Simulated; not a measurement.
TiAl: the effect of functional

Crystal: TiAl.

```
Ti Al
1.0
     2.88625    0.00000    0.00000
    -1.44313    2.49957    0.00000
     0.00000    0.00000    4.70906
Ti Al
1 1
Direct
  0.00000 0.00000 0.00000
  0.33333 0.66667 0.50000
```

The cell comes from a database or a generator and needn't be the stable form of this composition.

The cell isn't the ideal one: volume scaled by 1.02.

Alike in all runs:

- Program: an electronic-structure code
- Task: single point
- Potentials or basis: all-electron LAPW, scalar-relativistic
- Cutoff: 222 eV (chosen from the basis error)
- Basis error allowed: 0.001 eV/atom
- k mesh: 11 × 11 × 6
- Occupations: fermi-dirac, width 0.05 eV
- Spin: no spin polarisation

Question: One run gave: pressure -7.9 GPa. Which functional did it use?
A. r2SCAN
B. PBEsol
C. LDA

Answer: C.

| functional | pressure (GPa) |
| --- | --- |
| LDA | -7.9 |
| PBEsol | -4.8 |
| r2SCAN | -3.1 |

Time and hardware: 3 timed runs behind this (inputs of 2 atoms) needed 14 to 18 s of wall time each, on one thread of Intel Xeon at 2.7 GHz. The hosts were shared, so the times are rough. The program was a development build.
